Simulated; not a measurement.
The system is AgI.

```
I Ag
1.0
     0.00000    3.23650    3.23650
     3.23650    0.00000    3.23650
     3.23650    3.23650    0.00000
I Ag
1 1
Cartesian
  4.8548 4.8548 4.8548
  0.0000 0.0000 0.0000
```

Measurements of this composition are mostly on another form, of space group No. 229.

Base run:

- Program: an electronic-structure code
- Functional: PBE
- Potentials or basis: all-electron LAPW, scalar-relativistic
- Cutoff: 251 eV (chosen from the basis error)
- Basis error allowed: 0.001 eV/atom
- k mesh: 7 × 7 × 7
- Occupations: fermi-dirac, width 0.05 eV
- Spin: no spin polarisation

Its results: band gap on the k mesh 1.34 eV, direct; pressure 2.2 GPa.

Problem. The run is repeated on the same cell with these changes: hubbard terms from none to Ag d U = 4 eV. What comes out?

Solution. Band gap on the k mesh 1.79 eV, direct; pressure 2.8 GPa.

The U term pushes filled and empty states of the shell apart.

Caveats: spin-orbit coupling is left out, which moves the levels of the heavy elements; U is the effective U less J, on atomic orbitals that reach past the spheres (some runs).

Run times: of two timed runs behind this (inputs of 2 atoms), the shorter needed 10 s of wall time and the longer 13 s, on one thread of Arm Neoverse V2. Launch command: `dft run input.yaml --threads 1 --pin off --max-ram 3072MiB --backend cpu --events-out ev --progress --plain --runs-dir out`. The hosts were shared, and the program was a development build.
